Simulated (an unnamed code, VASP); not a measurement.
CdTe in VASP and in the unnamed code

INCAR

```
SYSTEM = CdTe
ALGO = Fast
EDIFF = 1E-6
ENCUT = 520
GGA = PS
ISIF = 2
ISMEAR = 0
LASPH = .TRUE.
LCHARG = .FALSE.
LREAL = .FALSE.
LWAVE = .FALSE.
NBANDS = 26
NELM = 100
PREC = Accurate
SIGMA = 0.05
```

Contents of KPOINTS:

```
k-points
0
G
  9 9 6
  0 0 0
```

POSCAR

```
CdTe
1.0
    4.4883816755      0.0000000000      0.0000000000
   -2.2441908377      3.8870525528      0.0000000000
    0.0000000000      0.0000000000      8.1011687359
Cd Te
2 2
Direct
    0.3333333333      0.6666666667      0.0003645600
    0.6666666667      0.3333333333      0.5003645600
    0.3333333333      0.6666666667      0.3746354400
    0.6666666667      0.3333333333      0.8746354400
```

Input for the unnamed code:

```yaml
crystal:
  lattice:
    - [4.4883816755, 0.0, 0.0]
    - [-2.2441908377, 3.8870525528, 0.0]
    - [0.0, 0.0, 8.1011687359]
  atoms:
    - { symbol: Cd, position: [0.3333333333, 0.6666666667, 0.00036456] }
    - { symbol: Cd, position: [0.6666666667, 0.3333333333, 0.50036456] }
    - { symbol: Te, position: [0.3333333333, 0.6666666667, 0.37463544] }
    - { symbol: Te, position: [0.6666666667, 0.3333333333, 0.87463544] }
basis:
  ecutwfc: 420
kpoints:
  mp_grid: { grid: [9, 9, 6] }
hamiltonian:
  xc: pbesol
scf:
  occupations: { method: gaussian, width: 0.05 }
output:
  forces: true
  stress: true
  eigenvalues: true
```

Alike in both runs: task single point; functional PBEsol; k mesh 9 × 9 × 6; occupations gaussian, width 0.05 eV; no spin polarisation.

```csv
,VASP,unnamed code
version,VASP 6.6.1,unnamed code
potentials or method,"VASP PAW PBE potentials, release 64 (Cd, Te)","scalar-relativistic, plane waves, PAW"
plane-wave cutoff (eV),520,420
valence electrons in the cell,36,72
```

```csv
,VASP,unnamed code,unnamed code less VASP
gap on the k mesh at the Fermi level (eV),0.49,0.49,+0.003
least direct gap on the mesh (eV),0.49,0.49,+0.003
pressure (GPa),-0.6,-0.7,-0.14
largest component of the traceless stress (GPa),3.65,3.60,-0.054
rms of the force components (eV/Å),0.199,0.191,-0.0080
```

Atom by atom the forces differ by 0.008 eV/Å (rms over components). The functional is the same, so the differences come from potentials, cutoffs and numerics. The two sets of potentials don't hold the same shells in valence.

Caveats: the PAW data sets were made with another functional, which shifts forces and pressure a little (VASP); spin-orbit coupling is left out, which moves the levels of the heavy elements.

Cost of the runs:

|  | VASP | unnamed code |
| --- | --- | --- |
| wall time | not given | 14 s |
| run on | 1 core | 1 thread |
| processor | Intel Xeon Platinum 8488C (Sapphire Rapids) | not recorded |
| launch command | `mpirun -np 1 vasp_std > vasp.out` | `dft run input.yaml --threads 1 --pin off --max-ram 1228MiB --backend cpu --events-out ev --progress --plain --runs-dir out` |

Each time is that of a single run on a host shared with other jobs, which can slow it. A time includes anything else that the run computed. The unnamed code was a development build. These times show the scale of the cost.
